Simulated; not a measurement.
**Energy, volume and coordination in PrBr₃**

Method: DFT PBE, scalar-relativistic, plane waves, PAW, and for the lanthanide a 4f-in-core norm-conserving potential. All cells share a 660 eV cutoff and Γ-centred k meshes spaced at most about 0.3 Å⁻¹ (about 0.25 or finer for metals, 2π included). No spin polarisation.

All energies are static (0 K, no zero-point motion). Rows are sorted by volume; energies count from the lowest form computed. Coordination counts Br atoms around Pr (those within 1.25 times the shortest such distance or 1.15 times the sum of covalent radii, 1.27 where that leaves under three; a plus sign parts nearer from farther groups). The table shows 7 of 9 forms computed.

```csv
row,form,source,atoms,coordination,V (Å³/atom),gap on mesh (eV),ΔE (meV/atom)
1,"BiF3 (D0_3) type, Fm-3m",invented,4,Pr 8+6,26.8,1.65,459
2,P4/mmm,invented,4,Pr 10,27.3,0,569
3,Pm-3m,invented,4,Pr 12,27.4,0.42,617
4,Pm-3n,invented,8,Pr 12,27.5,0.77,494
5,P6_3/m,COD,8,Pr 9,31.6,3.40,0
6,R32,invented,4,Pr 6,38.8,3.28,95
7,Cc,invented,8,Pr 7,40.4,3.12,?
```

The cell of row 7:

```xyz
8
Lattice="7.3086 -2.9645 0.0000 7.3086 2.9645 0.0000 -1.3616 0.0000 7.4587" Properties=species:S:1:pos:R:3 pbc="T T T"
Pr    9.3637   -0.8272    3.8125
Pr   10.0445    0.8272    0.0832
Br    2.5399    0.6798    1.1588
Br    1.8591   -0.6798    4.8882
Br   11.6356    0.5424    2.5370
Br   10.9548   -0.5424    6.2663
Br    7.6907    0.5428    1.8171
Br    7.0099   -0.5428    5.5465
```

**Question.** How far above the lowest form does the open row lie?

**Answer.** 47 meV/atom, which puts it above row 5 and below row 6. Counting Br atoms around Pr, row 7 has Pr 7 and the lowest form (row 5) has Pr 9.

The lowest form is a structure that the Crystallography Open Database (COD) lists.

Weakly bound directions are ill-defined at this level, which has no dispersion term (Cc), and this can change margins and order among such cells. Kohn–Sham gaps at this level usually fall short of measured ones. Cells relaxed within their symmetry can be saddle points. Some structure types and database cells were kept out of the candidates from the start, so a known form may be missing.

The lanthanide is trivalent by construction, without f bands, f moments or other valences.
